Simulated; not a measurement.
## BiTeBr: what symmetry allows forces and stress to be

```
CELL_PARAMETERS angstrom
4.58626 0.00000 0.00000
-2.29313 3.99753 0.02217
0.00000 0.04044 6.85978
ATOMIC_POSITIONS crystal
Bi 0.00482 0.00963 0.00631
Te 0.31401 0.62802 0.27991
Br 0.68117 0.36235 0.71378
```

These are results of DFT PBEsol, scalar-relativistic, plane waves, PAW, not measurements.

Cutoff 420 eV; k points 9×9×4 on the computed 3-atom cell (Γ-centred); Gaussian smearing, width 0.02 eV; no spin polarisation.

This distorted cell has space group Cm, with 2 operations.

Q: Without a calculation: in which directions can each atom feel a force?

A: A force must be left unchanged by every operation that keeps its atom in place, so it lies in the space that those operations leave fixed. Atoms that the group maps onto each other feel forces of one size.
```
atom site symmetry operations at the site equivalent to atom allowed force (Cartesian)
 Bi1              m                       2                   1  in the plane normal to (1.00, 0.00, 0.00)
 Te2              m                       2                   2  in the plane normal to (1.00, 0.00, 0.00)
 Br3              m                       2                   3  in the plane normal to (1.00, 0.00, 0.00)
```

That leaves 6 independent force components of 9, tied by 2 conditions that the forces sum to zero, so 4 remain. A relaxation in this cell that keeps the symmetry moves the atoms in these directions alone.

Q: And the stress tensor?

A: It must be invariant under the point group, which leaves 4 independent components: xz, xy vanish.

Q: Do the computed values obey this?

A: Yes. Forces (eV/Å):
```
Bi1  0.000 -0.225  0.633
Te2  0.000  0.384 -1.349
Br3  0.000 -0.159  0.716
```

Stress (GPa, compression positive, xx yy zz yz xz xy): -6.14 -5.88 -5.96 1.21 0.00 0.00. The program imposes the same operations on density, forces and stress, so this confirms the analysis and is no independent test of the calculation.

Spin–orbit coupling is left out, which can shift energies with elements as heavy as these.

Cost: the PBEsol single point behind this (3 atoms in its input) took 52 s on one thread (processor not recorded). Launch command: `dft run input.yaml --threads 1 --pin off --max-ram 1331MiB --backend cpu --events-out ev --progress --plain --runs-dir out`. The program was a development build.
